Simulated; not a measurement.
ScAs:

```
As Sc
1.0
     0.00000    2.73200    2.73200
     2.73200    0.00000    2.73200
     2.73200    2.73200    0.00000
As Sc
1 1
Direct
  0.50000 0.50000 0.50000
  0.00000 0.00000 0.00000
```

Program: an electronic-structure code. Alike in all runs: potentials or basis built-in PAW; cell as given; cutoff (eV) 420.

Question: Order these runs on this cell by their pressure, lowest first.
A. level PBEsol; spin SOC, no magnetisation; k mesh 6 × 6 × 6; smearing fermi-dirac 0.05 eV; points for each segment of the path 14
B. level revPBE; spin off; k mesh 8 × 8 × 8; smearing fermi-dirac 0.05 eV; points for each segment of the path 14
C. level BLYP; spin off; k mesh 8 × 8 × 8; smearing fermi-dirac 0.05 eV; points for each segment of the path 14
D. level PBE; spin off; k mesh 8 × 8 × 8; smearing gaussian 0.014 eV

Answer: A (-2.6 GPa), D (1.0 GPa), B (2.8 GPa), C (4.8 GPa).

Caveats: the PAW data sets come from PBE, with cores solved anew for the run's functional, which leaves a small shift of forces and pressure (some runs).

Run times: 4 timed runs behind this (inputs of 2 atoms) took 0.73 to 6.1 s of wall time each, on 2 threads of AMD EPYC 9R45 (Zen 5) or Arm Neoverse V1. The hosts were shared with other jobs. The program was a development build.
